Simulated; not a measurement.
ZrHg: energy along a strain

ZrHg, P4/mmm, a = 3.147 Å, c = 4.170 Å (as given, not relaxed at this level: 3.1 GPa). The structure is a COD entry; whether it is the stable form wasn't checked. The program: r2SCAN, PAW, 500 eV, Γ-centred 16×16×12 mesh on 2 atoms, Gaussian smearing 0.15 eV; no spin polarisation. Cell vectors (Å): 3.147 0.000 0.000; 0.000 3.147 0.000; 0.000 0.000 4.170. The cell is strained by x per cent times the pattern (0 0 0 0 1 0) in the order xx yy zz yz xz xy (engineering shears), with fractional coordinates held. y is the free energy over the start, V0 = 20.649 Å³/atom. Symmetry makes y even in x.

| x (%) | y (meV/atom) |
| --- | --- |
| -6.00 | ? |
| -3.00 | 4.68 |
| 0.00 | 0.00 |
| 0.75 | 0.29 |
| 1.50 | 1.17 |
| 2.25 | 2.63 |
| 3.75 | 7.31 |
| 4.50 | 10.53 |
| 5.25 | 14.34 |

Question: Fit y = c2 x² + c4 x⁴ to the other rows, get the stiffness along the pattern, and predict the missing energy.

Answer: Least squares on the rows shown. y = 0.51950 x² + 2.7142×10⁻⁵ x⁴. The clamped-ion stiffness p·C·p = 2 × 5.195 eV × 160.2 / 20.649 Å³ = 81 GPa, which is C55 in these axes (second derivative at the start, which stands under stress). At x = -6.00 the fit asked for gives 18.74 meV/atom. The run gave 18.74 meV/atom, the same to the digits shown.

Spin–orbit coupling is left out, which can shift energies with elements as heavy as these.

Cost: 9 of the runs behind this (r2SCAN single point; inputs of 2 atoms) took 27 s to 1.8 min of wall time each (median 1.7 min), on one thread of Arm Neoverse V1. Launch command: `dft run input.yaml --threads 1 --pin off --max-ram 2560MiB --backend cpu --events-out ev --progress --plain --runs-dir out`. The hosts were shared, and the program was a development build.
